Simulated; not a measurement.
Input of a run:

The input input.yaml:

```yaml
crystal:
  lattice:
    - [0.0, 2.625, 2.625]
    - [2.625, 0.0, 2.625]
    - [2.625, 2.625, 0.0]
  atoms:
    - { symbol: Zr, position: [0.0, 0.0, 0.0] }
    - { symbol: S, position: [0.5, 0.5, 0.5] }
hamiltonian:
  xc: pbe
  pseudopotentials: { kind: paw }
kpoints:
  mp_grid: { grid: [9, 9, 9] }
scf:
  occupations: { method: gaussian, width: 0.018 }
output:
  forces: true
  stress: true
  eigenvalues: true
```

Potentials or basis: built-in PAW.

Command:

```bash
$ dft run input.yaml --threads 2 --pin off --max-ram 5632MiB --backend cpu --events-out ev --progress --plain --runs-dir out
```

Q: Predict the pressure.

A: -1.7 GPa.

Q: Predict the band gap on the k mesh.

A: None (metal or under the smearing width).

Time and hardware: a run of the PBE single point behind this (2 atoms in its input) took 0.92 s of wall time on 2 threads of Arm Neoverse V1, with a peak memory of 0.3 GiB. The host was shared, so the time is rough. The program was a development build.
